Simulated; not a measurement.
Crystal: CdO.

```xyz
4
Lattice="3.6439 0.0000 0.0000 -1.8219 3.1557 0.0000 0.0000 0.0000 5.7285" Properties=species:S:1:pos:R:3 pbc="T T T"
Cd    0.0000    2.1038    5.7208
Cd    1.8219    1.0519    2.8566
O     0.0000    2.1038    2.2126
O     1.8219    1.0519    5.0768
```

Measurements of this composition are mostly on another form, of space group No. 225.

- Program: an electronic-structure code
- Task: single point
- Functional: PBE
- Potentials or basis: built-in PAW
- Cutoff: 420 eV (not typed: the program's choice for these potentials)
- k mesh: 8 × 8 × 5
- Occupations: fermi-dirac, width 0.05 eV
- Spin: no spin polarisation

On this cell: pressure 2.5 GPa; largest force 0.007 eV/Å; band gap on the k mesh none (metal or under the smearing width).

The same run follows on a disturbed copy (atoms moved at random, drawn with an rms of 0.05 Å):

```
Cd O
1.0
     3.64389    0.00000    0.00000
    -1.82195    3.15571    0.00000
     0.00000    0.00000    5.72849
Cd O
2 2
Direct
  0.33634 0.66832 0.00721
  0.67135 0.33559 0.50584
  0.32214 0.65185 0.38468
  0.65250 0.32506 0.88577
```

What does the disturbed cell give?

The energy (extrapolated to zero smearing) moves by +7.9 meV/atom; pressure 2.9 GPa; largest force 0.452 eV/Å; band gap on the k mesh none (metal or under the smearing width).

Forces on the atoms (eV/Å):
```
Cd  -0.207 -0.145 -0.341
Cd  -0.169 -0.266 -0.193
O    0.161  0.270  0.324
O    0.216  0.140  0.210
```

Stress tensor (GPa, compression positive):
```
 2.16 -0.22 -0.75
-0.22  1.43 -0.84
-0.75 -0.84  5.07
```

Of two timed runs behind this (PBE single point; inputs of 4 atoms), the shorter took 4.3 s of wall time and the longer 27 s, on one thread of Intel Xeon at 2.3 GHz. Launch command: `dft run input.yaml --threads 1 --pin off --max-ram 3584MiB --backend cpu --events-out ev --progress --plain --runs-dir out`. The hosts were shared, so the times are rough. The program was a development build.
